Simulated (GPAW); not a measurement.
# TiRh (Pm-3m) in GPAW: notebook

The runs below take TiRh through relaxation of cell and atoms, with PBEsol.

All numbers are computed with GPAW 26.7.0; they aren't measurements. Logs are shortened: lines on timing, memory, paths and dates and some standing lists are left out, and cuts for length are marked. The log counts tension as positive stress, the text compression.

## (1) The structure

Symmetry: Pm-3m, No. 221, cubic system. Conventional cell: a = 3.115 Å, b = 3.115 Å, c = 3.115 Å, α = 90.00°, β = 90.00°, γ = 90.00°. Rh (site symmetry m-3m) is surrounded by 8 Ti at 2.70 Å. Ti (site symmetry m-3m) is surrounded by 8 Rh at 2.70 Å.

The cell comes from a database or a generator and needn't be the stable form of this composition.

## (2) Relaxation of cell and atoms, PBEsol

File run.py:

```python
from ase import Atoms
from ase.filters import FrechetCellFilter
from ase.io import write
from ase.optimize import BFGS
from gpaw import GPAW, PW, setup_paths

setup_paths.insert(0, '.')

atoms = Atoms(['Rh', 'Ti'],
              cell=[[3.115202, 0.0, 0.0],
                    [0.0, 3.115202, 0.0],
                    [0.0, 0.0, 3.115202]],
              scaled_positions=[[0.0, 0.0, 0.0],
                                [0.5, 0.5, 0.5]],
              pbc=True)

calc = GPAW(mode=PW(600),
            xc='PBEsol',
            kpts={'size': (9, 9, 9), 'gamma': True},
            occupations={'name': 'fermi-dirac', 'width': 0.05},
            nbands=26,
            convergence={'density': 1e-05, 'forces': 0.0001},
            maxiter=150,
            txt='gpaw.txt')
atoms.calc = calc
opt = BFGS(FrechetCellFilter(atoms), trajectory='relax.traj', logfile='-')
done = opt.run(fmax=0.02, steps=60)
calc.write('gs.gpw')
write('result.traj', atoms)
print('Converged:', done)
print('Cell:', atoms.cell.cellpar().round(4))
print('Volume:', round(atoms.get_volume(), 4))
print(atoms.get_scaled_positions().round(5))
```

Potentials or basis: PAW data sets generated in the run's folder for this functional, pw.

Run with:

```bash
$ gpaw-setup -f PBEsol Rh Ti
$ OMP_NUM_THREADS=1 python run.py
```

gpaw.txt:

```text
__  _  _
 | _ |_)|_||  |
 |__||  | ||/\| - 26.7.0

Input parameters:
  mode=PW(ecut=600.0),
  convergence={'density': 1e-05, 'forces': 0.0001},
  kpts=MonkhorstPack(size=(9, 9, 9), gamma=True),
  maxiter=150,
  nbands=26,
  occupations=Occupations(name='fermi-dirac', width=0.05),
  xc=XC(name='PBEsol')

Diagonalizing LCAO Hamiltonian
Converting LCAO to pw mode
   .-------.
  /|       |
 * |       |
 | |  Ti   |
 | .-------.
 |/       /
 Rh------*

Atoms  # Å, Bohr magnetons
|   | symbol |        x |        y |        z |    initial magnetic moments |
|---|--------|----------|----------|----------|-----------------------------|
| 0 |     Rh | 0.000000 | 0.000000 | 0.000000 | ( 0.0000,  0.0000,  0.0000) |
| 1 |     Ti | 1.557601 | 1.557601 | 1.557601 | ( 0.0000,  0.0000,  0.0000) |

Unit cell  # Å
| periodic |        x |        y |        z |  lengths |    angles |
|----------|----------|----------|----------|----------|-----------|
|      yes | 3.115202 | 0.000000 | 0.000000 | 3.115202 | 90.000000 |
|      yes | 0.000000 | 3.115202 | 0.000000 | 3.115202 | 90.000000 |
|      yes | 0.000000 | 0.000000 | 3.115202 | 3.115202 | 90.000000 |

Number of symmetries: 48
Symmetry operations  # r_c * U_cc + t_c -> r_c
|    | kind |            matrix            |
|----|------|------------------------------|
|  0 |  E   |  1, 0, 0,  0, 1, 0,  0, 0, 1 |
|  1 |  σ   |  1, 0, 0,  0, 1, 0,  0, 0,-1 |
|  2 |  σ   |  1, 0, 0,  0, 0, 1,  0, 1, 0 |
|  3 |  C4  |  1, 0, 0,  0, 0, 1,  0,-1, 0 |
|  4 |  C4  |  1, 0, 0,  0, 0,-1,  0, 1, 0 |
|  5 |  σ   |  1, 0, 0,  0, 0,-1,  0,-1, 0 |
|  6 |  σ   |  1, 0, 0,  0,-1, 0,  0, 0, 1 |
|  7 |  C2  |  1, 0, 0,  0,-1, 0,  0, 0,-1 |
|  8 |  σ   |  0, 1, 0,  1, 0, 0,  0, 0, 1 |
|  9 |  C2  |  0, 1, 0,  1, 0, 0,  0, 0,-1 |
| 10 |  C3  |  0, 1, 0,  0, 0, 1,  1, 0, 0 |
| 11 |  S6  |  0, 1, 0,  0, 0, 1, -1, 0, 0 |
| 12 |  S6  |  0, 1, 0,  0, 0,-1,  1, 0, 0 |
| 13 |  C3  |  0, 1, 0,  0, 0,-1, -1, 0, 0 |
| 14 |  C4  |  0, 1, 0, -1, 0, 0,  0, 0, 1 |
| 15 |  S4  |  0, 1, 0, -1, 0, 0,  0, 0,-1 |
| 16 |  C3  |  0, 0, 1,  1, 0, 0,  0, 1, 0 |
| 17 |  S6  |  0, 0, 1,  1, 0, 0,  0,-1, 0 |
| 18 |  σ   |  0, 0, 1,  0, 1, 0,  1, 0, 0 |
| 19 |  C4  |  0, 0, 1,  0, 1, 0, -1, 0, 0 |
| 20 |  C2  |  0, 0, 1,  0,-1, 0,  1, 0, 0 |
| 21 |  S4  |  0, 0, 1,  0,-1, 0, -1, 0, 0 |
[... 219 lines left out ...]
No gap
No difference between direct/indirect transitions

Stress tensor  # eV/Ang^3
|        x |        y |        z |
|----------|----------|----------|
| 0.044782 | 0.000000 | 0.000000 |
| 0.000000 | 0.044782 | 0.000000 |
| 0.000000 | 0.000000 | 0.044782 |

Forces  # eV/Ang
|       x |        y |       z |
|---------|----------|---------|
| 0.00000 |  0.00000 | 0.00000 |  # Rh   0
| 0.00000 | -0.00000 | 0.00000 |  # Ti   1

Interpolating wave functions to new cell
   .-------.
  /|       |
 * |       |
 | |  Ti   |
 | .-------.
 |/       /
 Rh------*

Atoms  # Å, Bohr magnetons
|   | symbol |        x |        y |        z |    initial magnetic moments |
|---|--------|----------|----------|----------|-----------------------------|
| 0 |     Rh | 0.000000 | 0.000000 | 0.000000 | ( 0.0000,  0.0000,  0.0000) |
| 1 |     Ti | 1.550088 | 1.550088 | 1.550088 | ( 0.0000,  0.0000,  0.0000) |

Unit cell  # Å
| periodic |        x |        y |        z |  lengths |    angles |
|----------|----------|----------|----------|----------|-----------|
|      yes | 3.100176 | 0.000000 | 0.000000 | 3.100176 | 90.000000 |
|      yes | 0.000000 | 3.100176 | 0.000000 | 3.100176 | 90.000000 |
|      yes | 0.000000 | 0.000000 | 3.100176 | 3.100176 | 90.000000 |

Number of symmetries: 48
Symmetry operations  # r_c * U_cc + t_c -> r_c
|    | kind |            matrix            |
|----|------|------------------------------|
|  0 |  E   |  1, 0, 0,  0, 1, 0,  0, 0, 1 |
|  1 |  σ   |  1, 0, 0,  0, 1, 0,  0, 0,-1 |
|  2 |  σ   |  1, 0, 0,  0, 0, 1,  0, 1, 0 |
|  3 |  C4  |  1, 0, 0,  0, 0, 1,  0,-1, 0 |
|  4 |  C4  |  1, 0, 0,  0, 0,-1,  0, 1, 0 |
|  5 |  σ   |  1, 0, 0,  0, 0,-1,  0,-1, 0 |
|  6 |  σ   |  1, 0, 0,  0,-1, 0,  0, 0, 1 |
|  7 |  C2  |  1, 0, 0,  0,-1, 0,  0, 0,-1 |
|  8 |  σ   |  0, 1, 0,  1, 0, 0,  0, 0, 1 |
|  9 |  C2  |  0, 1, 0,  1, 0, 0,  0, 0,-1 |
| 10 |  C3  |  0, 1, 0,  0, 0, 1,  1, 0, 0 |
| 11 |  S6  |  0, 1, 0,  0, 0, 1, -1, 0, 0 |
| 12 |  S6  |  0, 1, 0,  0, 0,-1,  1, 0, 0 |
| 13 |  C3  |  0, 1, 0,  0, 0,-1, -1, 0, 0 |
| 14 |  C4  |  0, 1, 0, -1, 0, 0,  0, 0, 1 |
| 15 |  S4  |  0, 1, 0, -1, 0, 0,  0, 0,-1 |
| 16 |  C3  |  0, 0, 1,  1, 0, 0,  0, 1, 0 |
| 17 |  S6  |  0, 0, 1,  1, 0, 0,  0,-1, 0 |
| 18 |  σ   |  0, 0, 1,  0, 1, 0,  1, 0, 0 |
| 19 |  C4  |  0, 0, 1,  0, 1, 0, -1, 0, 0 |
| 20 |  C2  |  0, 0, 1,  0,-1, 0,  1, 0, 0 |
| 21 |  S4  |  0, 0, 1,  0,-1, 0, -1, 0, 0 |
[... 218 lines left out ...]
No gap
No difference between direct/indirect transitions

Stress tensor  # eV/Ang^3
|        x |        y |        z |
|----------|----------|----------|
| 0.028429 | 0.000000 | 0.000000 |
| 0.000000 | 0.028429 | 0.000000 |
| 0.000000 | 0.000000 | 0.028429 |

Forces  # eV/Ang
|        x |        y |       z |
|----------|----------|---------|
| -0.00000 | -0.00000 | 0.00000 |  # Rh   0
| -0.00000 |  0.00000 | 0.00000 |  # Ti   1

Interpolating wave functions to new cell

            Ti

       Rh

Atoms  # Å, Bohr magnetons
|   | symbol |        x |         y |        z |    initial magnetic moments |
|---|--------|----------|-----------|----------|-----------------------------|
| 0 |     Rh | 0.000000 | -0.000000 | 0.000000 | ( 0.0000,  0.0000,  0.0000) |
| 1 |     Ti | 1.537610 |  1.537610 | 1.537610 | ( 0.0000,  0.0000,  0.0000) |

Unit cell  # Å
| periodic |         x |         y |         z |  lengths |    angles |
|----------|-----------|-----------|-----------|----------|-----------|
|      yes |  3.075221 | -0.000000 | -0.000000 | 3.075221 | 90.000000 |
|      yes |  0.000000 |  3.075221 | -0.000000 | 3.075221 | 90.000000 |
|      yes | -0.000000 | -0.000000 |  3.075221 | 3.075221 | 90.000000 |

Number of symmetries: 48
Symmetry operations  # r_c * U_cc + t_c -> r_c
|    | kind |            matrix            |
|----|------|------------------------------|
|  0 |  E   |  1, 0, 0,  0, 1, 0,  0, 0, 1 |
|  1 |  σ   |  1, 0, 0,  0, 1, 0,  0, 0,-1 |
|  2 |  σ   |  1, 0, 0,  0, 0, 1,  0, 1, 0 |
|  3 |  C4  |  1, 0, 0,  0, 0, 1,  0,-1, 0 |
|  4 |  C4  |  1, 0, 0,  0, 0,-1,  0, 1, 0 |
|  5 |  σ   |  1, 0, 0,  0, 0,-1,  0,-1, 0 |
|  6 |  σ   |  1, 0, 0,  0,-1, 0,  0, 0, 1 |
|  7 |  C2  |  1, 0, 0,  0,-1, 0,  0, 0,-1 |
|  8 |  σ   |  0, 1, 0,  1, 0, 0,  0, 0, 1 |
|  9 |  C2  |  0, 1, 0,  1, 0, 0,  0, 0,-1 |
| 10 |  C3  |  0, 1, 0,  0, 0, 1,  1, 0, 0 |
| 11 |  S6  |  0, 1, 0,  0, 0, 1, -1, 0, 0 |
| 12 |  S6  |  0, 1, 0,  0, 0,-1,  1, 0, 0 |
| 13 |  C3  |  0, 1, 0,  0, 0,-1, -1, 0, 0 |
| 14 |  C4  |  0, 1, 0, -1, 0, 0,  0, 0, 1 |
| 15 |  S4  |  0, 1, 0, -1, 0, 0,  0, 0,-1 |
| 16 |  C3  |  0, 0, 1,  1, 0, 0,  0, 1, 0 |
| 17 |  S6  |  0, 0, 1,  1, 0, 0,  0,-1, 0 |
| 18 |  σ   |  0, 0, 1,  0, 1, 0,  1, 0, 0 |
| 19 |  C4  |  0, 0, 1,  0, 1, 0, -1, 0, 0 |
| 20 |  C2  |  0, 0, 1,  0,-1, 0,  1, 0, 0 |
| 21 |  S4  |  0, 0, 1,  0,-1, 0, -1, 0, 0 |
[... 198 lines left out ...]
|          5 |       -22.336 |     2.000 |
|          6 |       -22.336 |     2.000 |
|          7 |         3.497 |     2.000 |
|          8 |         5.768 |     2.000 |
|          9 |         5.768 |     2.000 |
|         10 |         8.757 |     2.000 |
[... 8 lines left out ...]
|         19 |        19.958 |     0.000 |
|         20 |        19.958 |     0.000 |
|        ... |               |           |
|         25 |        29.113 |     0.000 |

No gap
No difference between direct/indirect transitions

Stress tensor  # eV/Ang^3
|         x |         y |         z |
|-----------|-----------|-----------|
| -0.001440 |  0.000000 |  0.000000 |
|  0.000000 | -0.001440 |  0.000000 |
|  0.000000 |  0.000000 | -0.001440 |

Forces  # eV/Ang
|        x |        y |        z |
|----------|----------|----------|
|  0.00000 |  0.00000 |  0.00000 |  # Rh   0
| -0.00000 | -0.00000 | -0.00000 |  # Ti   1

Interpolating wave functions to new cell

            Ti

       Rh

Atoms  # Å, Bohr magnetons
|   | symbol |        x |         y |        z |    initial magnetic moments |
|---|--------|----------|-----------|----------|-----------------------------|
| 0 |     Rh | 0.000000 | -0.000000 | 0.000000 | ( 0.0000,  0.0000,  0.0000) |
| 1 |     Ti | 1.538196 |  1.538196 | 1.538196 | ( 0.0000,  0.0000,  0.0000) |

Unit cell  # Å
| periodic |         x |        y |         z |  lengths |    angles |
|----------|-----------|----------|-----------|----------|-----------|
|      yes |  3.076391 | 0.000000 | -0.000000 | 3.076391 | 90.000000 |
|      yes |  0.000000 | 3.076391 |  0.000000 | 3.076391 | 90.000000 |
|      yes | -0.000000 | 0.000000 |  3.076391 | 3.076391 | 90.000000 |

Number of symmetries: 48
Symmetry operations  # r_c * U_cc + t_c -> r_c
|    | kind |            matrix            |
|----|------|------------------------------|
|  0 |  E   |  1, 0, 0,  0, 1, 0,  0, 0, 1 |
|  1 |  σ   |  1, 0, 0,  0, 1, 0,  0, 0,-1 |
|  2 |  σ   |  1, 0, 0,  0, 0, 1,  0, 1, 0 |
|  3 |  C4  |  1, 0, 0,  0, 0, 1,  0,-1, 0 |
|  4 |  C4  |  1, 0, 0,  0, 0,-1,  0, 1, 0 |
|  5 |  σ   |  1, 0, 0,  0, 0,-1,  0,-1, 0 |
|  6 |  σ   |  1, 0, 0,  0,-1, 0,  0, 0, 1 |
|  7 |  C2  |  1, 0, 0,  0,-1, 0,  0, 0,-1 |
|  8 |  σ   |  0, 1, 0,  1, 0, 0,  0, 0, 1 |
|  9 |  C2  |  0, 1, 0,  1, 0, 0,  0, 0,-1 |
| 10 |  C3  |  0, 1, 0,  0, 0, 1,  1, 0, 0 |
| 11 |  S6  |  0, 1, 0,  0, 0, 1, -1, 0, 0 |
| 12 |  S6  |  0, 1, 0,  0, 0,-1,  1, 0, 0 |
| 13 |  C3  |  0, 1, 0,  0, 0,-1, -1, 0, 0 |
| 14 |  C4  |  0, 1, 0, -1, 0, 0,  0, 0, 1 |
| 15 |  S4  |  0, 1, 0, -1, 0, 0,  0, 0,-1 |
| 16 |  C3  |  0, 0, 1,  1, 0, 0,  0, 1, 0 |
| 17 |  S6  |  0, 0, 1,  1, 0, 0,  0,-1, 0 |
| 18 |  σ   |  0, 0, 1,  0, 1, 0,  1, 0, 0 |
| 19 |  C4  |  0, 0, 1,  0, 1, 0, -1, 0, 0 |
| 20 |  C2  |  0, 0, 1,  0,-1, 0,  1, 0, 0 |
| 21 |  S4  |  0, 0, 1,  0,-1, 0, -1, 0, 0 |
[... 196 lines left out ...]
|          5 |       -22.356 |     2.000 |
|          6 |       -22.356 |     2.000 |
|          7 |         3.485 |     2.000 |
|          8 |         5.759 |     2.000 |
|          9 |         5.759 |     2.000 |
|         10 |         8.743 |     2.000 |
[... 8 lines left out ...]
|         19 |        19.933 |     0.000 |
|         20 |        19.933 |     0.000 |
|        ... |               |           |
|         25 |        29.090 |     0.000 |

No gap
No difference between direct/indirect transitions

Stress tensor  # eV/Ang^3
|         x |        y |         z |
|-----------|----------|-----------|
|  0.000032 | 0.000000 | -0.000000 |
|  0.000000 | 0.000032 |  0.000000 |
| -0.000000 | 0.000000 |  0.000032 |

Forces  # eV/Ang
|       x |        y |       z |
|---------|----------|---------|
| 0.00000 |  0.00000 | 0.00000 |  # Rh   0
| 0.00000 | -0.00000 | 0.00000 |  # Ti   1

# Writing to gs.gpw (mode='')
```

Run time: 64 s. Hardware: 1 thread of Arm Neoverse V2, shared host; peak memory 0.22 GiB.

Results:

* Free energy: -16.7894 eV
* Relaxed volume: 14.56 Å³/atom
* Relaxed cell: a = 3.076 Å, b = 3.076 Å, c = 3.076 Å, α = 90.00°, β = 90.00°, γ = 90.00°
* Space group after relaxing (to 0.05 Å): Pm-3m (No. 221)
* Energy gained by relaxing: 11.1 meV/atom
* Ionic steps: 4
* Pressure after relaxing: 0.0 GPa
* Band gap on the k mesh: none (metal or under the smearing width)

Step by step:
```
step  energy change (eV)  largest force (eV/Å)  pressure (GPa)  volume (Å³)
   1              0.0000                0.0000           -7.17        30.23
   2             -0.0146                0.0000           -4.55        29.80
   3             -0.0221                0.0000            0.23        29.08
   4             -0.0222                0.0000           -0.01        29.12
```

Final structure:
```cif
data_structure
_symmetry_space_group_name_H-M 'P 1'
_symmetry_Int_Tables_number 1
_cell_length_a 3.0764
_cell_length_b 3.0764
_cell_length_c 3.0764
_cell_angle_alpha 90.000
_cell_angle_beta 90.000
_cell_angle_gamma 90.000
_cell_volume 29.12
loop_
_atom_site_label
_atom_site_type_symbol
_atom_site_fract_x
_atom_site_fract_y
_atom_site_fract_z
_atom_site_occupancy
Rh1 Rh 0.00000 0.00000 0.00000 1
Ti1 Ti 0.50000 0.50000 0.50000 1
```

Caveat: the real-space grid changes only in steps as the cell moves.

## (3) Relaxation of cell and atoms, PBEsol, target pressure 2 GPa, at which the enthalpy is minimised

Edit run.py of step 2 so:

```diff
@@ -4,2 +4,3 @@
 from ase.optimize import BFGS
+from ase.units import GPa
 from gpaw import GPAW, PW, setup_paths
@@ -25,3 +26,3 @@
 atoms.calc = calc
-opt = BFGS(FrechetCellFilter(atoms), trajectory='relax.traj', logfile='-')
+opt = BFGS(FrechetCellFilter(atoms, scalar_pressure=2 * GPa), trajectory='relax.traj', logfile='-')
 done = opt.run(fmax=0.02, steps=60)
```

Potentials or basis: PAW data sets generated in the run's folder for this functional, pw.

Run with:

```bash
$ gpaw-setup -f PBEsol Rh Ti
$ OMP_NUM_THREADS=1 python run.py
```

Run time: 64 s. Hardware: 1 thread of Arm Neoverse V2, shared host; peak memory 0.22 GiB.

Results (log left out):

| Item | Value |
| --- | --- |
| Free energy | -16.7868 eV |
| Relaxed volume | 14.42 Å³/atom |
| Relaxed cell | a = 3.067 Å, b = 3.067 Å, c = 3.067 Å, α = 90.00°, β = 90.00°, γ = 90.00° |
| Space group after relaxing (to 0.05 Å) | Pm-3m (No. 221) |
| Energy change on relaxing (the enthalpy is what falls) | -9.8 meV/atom |
| Ionic steps | 4 |
| Pressure after relaxing | 2.0 GPa |
| Band gap on the k mesh | none (metal or under the smearing width) |

Step by step:
```
step  energy change (eV)  largest force (eV/Å)  pressure (GPa)  volume (Å³)
   1              0.0000                0.0000           -7.17        30.23
   2             -0.0174                0.0000           -3.79        29.68
   3             -0.0187                0.0000            2.37        28.79
   4             -0.0195                0.0000            1.99        28.84
```

Final structure:
```xyz
2
Lattice="3.0667 0.0000 0.0000 0.0000 3.0667 0.0000 0.0000 0.0000 3.0667" Properties=species:S:1:pos:R:3 pbc="T T T"
Rh    0.0000    0.0000    0.0000
Ti    1.5334    1.5334    1.5334
```

Levels at points of the mesh, in eV from the Fermi level:
```csv
k point,band 9,band 10,band 11,band 12,band 13,band 14,band 15,band 16,band 17,band 18
"(0.00, 0.00, 0.00)",-5.51,-5.51,-2.49,-2.49,-2.49,0.78,0.78,2.58,2.58,2.58
```

Caveat: the real-space grid changes only in steps as the cell moves.
